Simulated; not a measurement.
CdI2: ab initio molecular dynamics

Theory: DFT PBEsol, scalar-relativistic, plane waves, PAW. Cutoff 420 eV, shifted (0.5, 0.0, 0.0 steps) 2×1×1 k-points, Fermi–Dirac smearing of 0.069 eV. The mesh is coarse. Spin–orbit coupling is left out, which matters for the heavy elements here. No spin polarisation.

18 atoms, starting at 1.02 times the perfect crystal's volume (space group P-3m1, the cell as given, not relaxed at this level); Nosé–Hoover thermostat at 800 K, fixed cell; 38 steps of 1.5 fs. The run is short and not equilibrated.

First frame:

```
CELL_PARAMETERS angstrom
-2.13605 3.69975 6.90443
8.54421 0.00000 0.00000
0.00000 7.39950 -6.90443
ATOMIC_POSITIONS crystal
Cd 0.00000 0.00000 0.00000
Cd 0.00000 0.50000 0.00000
Cd 0.33333 0.33333 0.33333
Cd 0.66667 0.16667 0.66667
Cd 0.33333 0.83333 0.33333
Cd 0.66667 0.66667 0.66667
I 0.38836 0.09709 0.13916
I 0.38836 0.59709 0.13916
I 0.72169 0.43042 0.47249
I 0.05502 0.26376 0.80582
I 0.72169 0.93042 0.47249
I 0.05502 0.76376 0.80582
I 0.61164 0.40291 0.86084
I 0.61164 0.90291 0.86084
I 0.94498 0.73624 0.19418
I 0.27831 0.56958 0.52751
I 0.94498 0.23624 0.19418
I 0.27831 0.06958 0.52751
```

| Property | Result |
| --- | --- |
| Mean temperature over the second half | 532 K |
| Mean pressure over the second half (kinetic part included) | 1.0 GPa |
| Mean potential energy above the perfect crystal (as given, at volume ratio 1; besides heat the difference comes from the volume, 2 % larger, and the crystal's own forces of up to 0.13 eV/Å; its own run had another smearing, without effect beside its gap) | 33 meV/atom |
| Drift of the conserved energy over the run | 0.01 meV/atom |
| Mean-square drift of Cd from first to last step (mean shift of all atoms removed) | 0.05 Å² |
| Mean-square drift of I from first to last step (mean shift of all atoms removed) | 0.03 Å² |

Pair distribution functions g(r), second half of the run, up to half the cell's height:

| r (Å) | Cd-I |
| --- | --- |
| 2.55 | 0.0 |
| 2.65 | 0.3 |
| 2.75 | 2.6 |
| 2.85 | 7.5 |
| 2.95 | 4.6 |
| 3.05 | 6.2 |
| 3.15 | 5.2 |
| 3.25 | 1.9 |
| 3.35 | 0.6 |
| 3.45 | 0.1 |
| 3.55 | 0.0 |
| 3.65 | 0.0 |

Along the run (potential energy from its first value; pressure with the kinetic part):

| t (fs) | T (K) | ΔE_pot (meV/atom) | P (GPa) |
| --- | --- | --- | --- |
| 0.0 | 800 | 0.0 | 0.1 |
| 1.5 | 800 | 0.0 | 0.1 |
| 3.0 | 800 | 0.1 | 0.1 |
| 4.5 | 798 | 0.2 | 0.1 |
| 6.0 | 796 | 0.5 | 0.1 |
| 7.5 | 793 | 0.8 | 0.1 |
| 9.0 | 789 | 1.3 | 0.2 |
| 10.5 | 785 | 1.8 | 0.2 |
| 12.0 | 780 | 2.5 | 0.2 |
| 13.5 | 774 | 3.2 | 0.2 |
| 15.0 | 767 | 4.1 | 0.2 |
| 16.5 | 759 | 5.0 | 0.3 |
| 18.0 | 751 | 6.0 | 0.3 |
| 19.5 | 742 | 7.1 | 0.3 |
| 21.0 | 732 | 8.3 | 0.4 |
| 22.5 | 722 | 9.6 | 0.4 |
| 24.0 | 711 | 11.0 | 0.4 |
| 25.5 | 699 | 12.4 | 0.5 |
| 27.0 | 687 | 13.9 | 0.5 |
| 28.5 | 674 | 15.5 | 0.5 |
| 30.0 | 661 | 17.2 | 0.6 |
| 31.5 | 647 | 18.9 | 0.6 |
| 33.0 | 633 | 20.7 | 0.7 |
| 34.5 | 618 | 22.6 | 0.7 |
| 36.0 | 603 | 24.5 | 0.8 |
| 37.5 | 588 | 26.4 | 0.8 |
| 39.0 | 572 | 28.4 | 0.8 |
| 40.5 | 556 | 30.4 | 0.9 |
| 42.0 | 540 | 32.5 | 0.9 |
| 43.5 | 524 | 34.5 | 1.0 |
| 45.0 | 508 | 36.6 | 1.0 |
| 46.5 | 492 | 38.7 | 1.1 |
| 48.0 | 476 | 40.7 | 1.1 |
| 49.5 | 461 | 42.7 | 1.2 |
| 51.0 | 446 | 44.7 | 1.2 |
| 52.5 | 431 | 46.7 | 1.2 |
| 54.0 | 416 | 48.6 | 1.3 |
| 55.5 | 402 | 50.5 | 1.3 |
| 57.0 | 389 | 52.3 | 1.4 |

Cost: 1 run of about 3.5 core-minutes (earlier runs that led there not counted), on Intel Xeon 6975P-C (Granite Rapids) (shared hosts).